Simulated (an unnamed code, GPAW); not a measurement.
H$_{4}$C: GLLB-SC, run from Python

These are simulated results from GPAW 26.7.0, not measurements. The cell began as a database structure and was relaxed with r2SCAN+rVV10 in plane waves (unnamed code). All runs are without spin polarisation.

It is cubic, I-43m (No. 217); a = 4.505 Å in the conventional setting, 9.15 Å³ an atom. Around H lie 1 C at 1.09 Å; around C lie 4 H at 1.09 Å.

GLLB-SC is a model potential. Its fundamental gap is the Kohn-Sham gap plus a derivative discontinuity, which the script evaluates at the band edges among the listed k points. Its total energy isn't variational and serves nothing here.

run.py reads:

```python
import json
from ase import Atoms
from gpaw import GPAW, PW, FermiDirac

atoms = Atoms(['H', 'H', 'H', 'H', 'C'],
              cell=[[-2.25268782, 2.25268782, 2.25268782], [2.25268782, -2.25268782, 2.25268782], [2.25268782, 2.25268782, -2.25268782]],
              scaled_positions=[[0.0, 0.0, 0.720927648], [0.720927648, 0.0, 0.0], [0.0, 0.720927648, 0.0], [0.279072352, 0.279072352, 0.279072352], [0.0, 0.0, 0.0]],
              pbc=True)
calc = GPAW(mode=PW(400), xc='GLLBSC', kpts={'size': (6, 6, 6), 'gamma': True},
            occupations=FermiDirac(0.02), maxiter=100, legacy_gpaw=True, txt='gpaw.txt')
atoms.calc = calc
res = {'energy': atoms.get_potential_energy(force_consistent=True)}
res['electrons'] = calc.get_number_of_electrons()
res['k'] = calc.get_ibz_k_points().tolist()
res['levels'] = [calc.get_eigenvalues(kpt=i).tolist() for i in range(len(res['k']))]
points = [[0.0, 0.0, 0.0], [0.5, -0.5, 0.5], [0.0, 0.0, 0.5], [0.25, 0.25, 0.25]]
bands = calc.fixed_density(kpts=points, symmetry='off', nbands=round(res['electrons']) // 2 + 6, convergence={'bands': -2}, txt='bands.txt')
res['points'] = [bands.get_eigenvalues(kpt=i).tolist() for i in range(len(points))]
homo, lumo = bands.get_homo_lumo()
potential = calc.hamiltonian.xc.response.calculate_discontinuity_potential(homo, lumo)
res['discontinuity'] = bands.hamiltonian.xc.response.calculate_discontinuity(potential)
json.dump(res, open('results.json', 'w'))
print('free energy (eV):', round(res['energy'], 5))
```

Command: `python run.py`.

The log gpaw.txt, trimmed of paths, versions and times, then the last line on the terminal. An iter line gives the energy in eV and the logarithms of the changes of orbitals (plane waves alone) and density (c: converged):

```
___ ___ ___ _ _ _
 |   |   |_  | | | |

 | | | | | . | | | |

 |__ |  _|___|_____|  26.7.0
 |___|_|

Input parameters:
  kpts: {gamma: True,
         size: (6, 6, 6)}
  maxiter: 100
  mode: {ecut: 400.0,
         name: pw}
  occupations: {fixmagmom: False,
                name: fermi-dirac,
                width: 0.02}
  xc: GLLBSC

System changes: positions, numbers, cell, pbc, initial_charges, initial_magmoms

Initialize ...

species:
  H:
    name:    Hydrogen
    Z:       1.0
    valence: 1
    core:    0
    charge:  0.0  # [|e|]
    compensation charges:
      type: gauss
      rc: 0.15  # [Å]
      lmax: 2
    cutoffs:
      filter: 0.85  # [Å]
      core: 0.53  # [Å]
    projectors
    | kind |    occ | energy [eV] | rcut [Å] |

    |------|--------|-------------|----------|

    |   1s |  1.000 |     -10.450 |    0.476 |

    |    s |        |      16.761 |    0.476 |

    |    p |        |       0.000 |    0.476 |

    Using partial waves for H as LCAO basis

  C:
    name:    Carbon
    Z:       6.0
    valence: 4
    core:    2
    charge:  0.0  # [|e|]
    compensation charges:
      type: gauss
      rc: 0.20  # [Å]
      lmax: 2
    cutoffs:
      filter: 1.14  # [Å]
      core: 1.14  # [Å]
    projectors
    | kind |    occ | energy [eV] | rcut [Å] |

    |------|--------|-------------|----------|

    |   2s |  2.000 |     -16.165 |    0.635 |

    |   2p |  2.000 |      -7.173 |    0.635 |

    |    s |        |      11.046 |    0.635 |

    |    p |        |      20.038 |    0.635 |

    |    d |        |       0.000 |    0.635 |

    Using partial waves for C as LCAO basis

Reference energy: -1071.457032  # eV

Spin-paired calculation

Convergence criteria:
 Maximum [total energy] change in last 3 cyles: 0.0005 eV / valence electron
 Maximum integral of absolute [dens]ity change: 0.0001 electrons / valence electron
 Maximum integral of absolute [eigenst]ate change: 4e-08 eV^2 / valence electron
 Maximum number of scf [iter]ations: 100
 (Square brackets indicate name in SCF output, whereas a 'c' in
 the SCF output indicates the quantity has converged.)

Symmetries present (total): 24

  ( 1  0  0)  ( 1  0  0)  ( 1  0  0)  ( 1  0  0)  ( 1  0  0)  ( 1  0  0)
  ( 0  1  0)  ( 0  1  0)  ( 0  0  1)  ( 0  0  1)  (-1 -1 -1)  (-1 -1 -1)
  ( 0  0  1)  (-1 -1 -1)  ( 0  1  0)  (-1 -1 -1)  ( 0  1  0)  ( 0  0  1)

  ( 0  1  0)  ( 0  1  0)  ( 0  1  0)  ( 0  1  0)  ( 0  1  0)  ( 0  1  0)
  ( 1  0  0)  ( 1  0  0)  ( 0  0  1)  ( 0  0  1)  (-1 -1 -1)  (-1 -1 -1)
  ( 0  0  1)  (-1 -1 -1)  ( 1  0  0)  (-1 -1 -1)  ( 1  0  0)  ( 0  0  1)

  ( 0  0  1)  ( 0  0  1)  ( 0  0  1)  ( 0  0  1)  ( 0  0  1)  ( 0  0  1)
  ( 1  0  0)  ( 1  0  0)  ( 0  1  0)  ( 0  1  0)  (-1 -1 -1)  (-1 -1 -1)
  ( 0  1  0)  (-1 -1 -1)  ( 1  0  0)  (-1 -1 -1)  ( 1  0  0)  ( 0  1  0)

  (-1 -1 -1)  (-1 -1 -1)  (-1 -1 -1)  (-1 -1 -1)  (-1 -1 -1)  (-1 -1 -1)
  ( 1  0  0)  ( 1  0  0)  ( 0  1  0)  ( 0  1  0)  ( 0  0  1)  ( 0  0  1)
  ( 0  1  0)  ( 0  0  1)  ( 1  0  0)  ( 0  0  1)  ( 1  0  0)  ( 0  1  0)

216 k-points: 6 x 6 x 6 Monkhorst-Pack grid + [1/12,1/12,1/12]
16 k-points in the irreducible part of the Brillouin zone
       k-points in crystal coordinates                weights
   0:     0.00000000    0.00000000    0.00000000          1/216
   1:     0.16666667    0.00000000    0.00000000         12/216
   2:     0.16666667    0.16666667   -0.16666667          6/216
   3:     0.33333333    0.00000000   -0.16666667         24/216
   4:     0.33333333    0.00000000    0.00000000         12/216
   5:     0.33333333    0.16666667   -0.16666667         24/216
   6:     0.33333333    0.33333333   -0.33333333          6/216
   7:     0.33333333    0.33333333    0.16666667         12/216
   8:     0.33333333    0.33333333    0.33333333          8/216
   9:     0.50000000    0.16666667    0.16666667          8/216
          ...
  15:     0.50000000    0.50000000    0.50000000          1/216

Wave functions: Plane wave expansion
  Cutoff energy: 400.000 eV
  Number of coefficients (min, max): 791, 856
  Pulay-stress correction: 0.000000 eV/Ang^3 (de/decut=0.000000)
  Using FFTW library
  ScaLapack parameters: grid=1x1, blocksize=None
  Wavefunction extrapolation:
    Improved wavefunction reuse through dual PAW basis

Occupation numbers: Fermi-Dirac:
  width: 0.0200  # eV

Eigensolver
   Davidson(niter=2)

Densities:
  Coarse grid: 18*18*18 grid
  Fine grid: 36*36*36 grid
  Total Charge: 0.000000

Density mixing:
  Method: separate
  Backend: msr1
  Linear mixing parameter: 0.05
  old densities: 10
  Width of damping distribution: 1.1
  Damping of long wavelength oscillations: 20

Hamiltonian:
  XC and Coulomb potentials evaluated on a 36*36*36 grid
  Using the GLLBSC Exchange-Correlation functional
  External potential:
    NoExternalPotential

XC parameters: GLLBSC functional being used consists of
  -----------------------------------------------------------------------
  | Weight | Module     | Description                                   |

  -----------------------------------------------------------------------
  |  1.000 | SCREENING  | GGA_X_PBE_SOL with 2 nearest neighbor stencil |

  |  1.000 | RESPONSE   | eps=0.0500 eV                                 |

  |  1.000 | XC         | GGA_C_PBE_SOL with 2 nearest neighbor stencil |

  -----------------------------------------------------------------------

Total number of cores used: 1

Number of atoms: 5
Number of atomic orbitals: 8
Number of bands in calculation: 8
Number of valence electrons: 8
Bands to converge: occupied

... initialized

Initializing position-dependent things.

Density initialized from atomic densities
Creating initial wave functions:
  8 bands from LCAO basis set
Positions:
   0 H      1.624025    1.624025   -1.624025    ( 0.0000,  0.0000,  0.0000)
   1 H     -1.624025    1.624025    1.624025    ( 0.0000,  0.0000,  0.0000)
   2 H      1.624025   -1.624025    1.624025    ( 0.0000,  0.0000,  0.0000)
   3 H      0.628663    0.628663    0.628663    ( 0.0000,  0.0000,  0.0000)
   4 C      0.000000    0.000000    0.000000    ( 0.0000,  0.0000,  0.0000)

Unit cell:
           periodic     x           y           z      points  spacing
  1. axis:    yes   -2.252688    2.252688    2.252688    18     0.1770
  2. axis:    yes    2.252688   -2.252688    2.252688    18     0.1770
  3. axis:    yes    2.252688    2.252688   -2.252688    18     0.1770

  Lengths:   3.901770   3.901770   3.901770
  Angles:  109.471221 109.471221 109.471221

Effective grid spacing dv^(1/3) = 0.1987

iter:   1   -26.748222
iter:   2   -27.925024   -0.93  -0.59
iter:   3   -26.123899   -1.46  -0.55
iter:   4   -24.499802   -0.60  -0.75
iter:   5   -24.641452   -2.05  -1.03
iter:   6   -24.603821   -3.04  -1.04
iter:   7   -24.587288   -3.99  -1.09
iter:   8   -24.528075   -2.31  -1.10
iter:   9   -24.339568   -2.15  -1.27
iter:  10   -24.309615   -2.09  -1.59
iter:  11   -24.311968   -3.37  -2.58
iter:  12   -24.325131   -4.07  -2.54
iter:  13   -24.322929   -5.79  -3.43
iter:  14   -24.323386c  -6.91  -3.53
iter:  15   -24.324308c  -6.36  -3.56
iter:  16   -24.324439c  -7.20  -4.42c
iter:  17   -24.324382c  -8.71c -4.79c

Converged after 17 iterations.

Energy contributions relative to reference atoms: (reference = -1071.457032)

Kinetic:        +21.065802
Potential:      -25.161689
External:        +0.000000
XC:             -20.232145
Entropy (-ST):   -0.000000
Local:           +0.003650
SIC:             +0.000000
--------------------------
Free energy:    -24.324382
Extrapolated:   -24.324382

GLLBSC response reference energy: -9.12751 eV (from HOMO)

Showing only first 2 kpts
 Kpt  Band  Eigenvalues  Occupancy
  0     2     -9.12787    2.00000
  0     3     -9.12754    2.00000
  0     4     -0.02363    0.00000
  0     5      4.08439    0.00000

  1     2     -9.25168    2.00000
  1     3     -9.13967    2.00000
  1     4      0.51089    0.00000
  1     5      3.68876    0.00000

Fermi level: -7.73294

Gap: 9.104 eV
Transition (v -> c):
  (s=0, k=0, n=3, [0.00, 0.00, 0.00]) -> (s=0, k=0, n=4, [0.00, 0.00, 0.00])
No difference between direct/indirect transitions

free energy (eV): -24.32438
```

The gap in the log is over the mesh alone; results.json adds the listed points. GLLB-SC gives a gap of 13.34 eV (9.104 eV Kohn-Sham over the listed points plus 4.241 eV discontinuity). On the same cell, plane-wave PBE (unnamed code, 8×8×8 k points and the special points) gives a gap of 7.95 eV and r2SCAN a gap of 8.50 eV; on shared hosts these took about 1.9 and 4.2 core-seconds on the 5-atom cell. Semilocal gaps usually lie below measured ones.
